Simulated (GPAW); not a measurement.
Crystal: SrCd.

```
CELL_PARAMETERS angstrom
4.00300 0.00000 0.00000
0.00000 4.00300 0.00000
0.00000 0.00000 4.00300
ATOMIC_POSITIONS crystal
Cd 0.00000 0.00000 0.00000
Sr 0.50000 0.50000 0.50000
```

```yaml
Program: GPAW 26.7.0
Task: single point
Functional: PBE
Potentials_or_basis: GPAW PAW data sets (gpaw-data 1.2.1)
Cutoff: 600 eV
Basis: pw
k_mesh: 7 × 7 × 7
Occupations: fermi-dirac, width 0.05 eV
Spin: no spin polarisation
```

On this cell: pressure 1.6 GPa; largest force zero by symmetry; band gap on the k mesh none (metal or under the smearing width).

The same run follows on a disturbed copy (atoms moved at random, drawn with an rms of 0.05 Å):

```xyz
2
Lattice="4.0030 0.0000 0.0000 0.0000 4.0030 0.0000 0.0000 0.0000 4.0030" Properties=species:S:1:pos:R:3 pbc="T T T"
Cd   -0.0539    0.0052    0.0621
Sr    2.0654    2.0036    1.9645
```

Problem. What changes?

Solution. The energy (extrapolated to zero smearing) moves by +12.2 meV/atom; pressure 1.8 GPa; largest force 0.321 eV/Å; band gap on the k mesh none (metal or under the smearing width).

Forces on the atoms (eV/Å):
```
Cd   0.245 -0.006 -0.207
Sr  -0.245  0.006  0.207
```

Stress tensor (GPa, compression positive):
```
 1.74 -0.01 -0.20
-0.01  1.86  0.01
-0.20  0.01  1.77
```

Of two timed runs behind this (PBE single point; inputs of 2 atoms), the shorter took 12 s of wall time and the longer 85 s, on one thread of Arm Neoverse V2. The hosts were shared, so the times are rough.
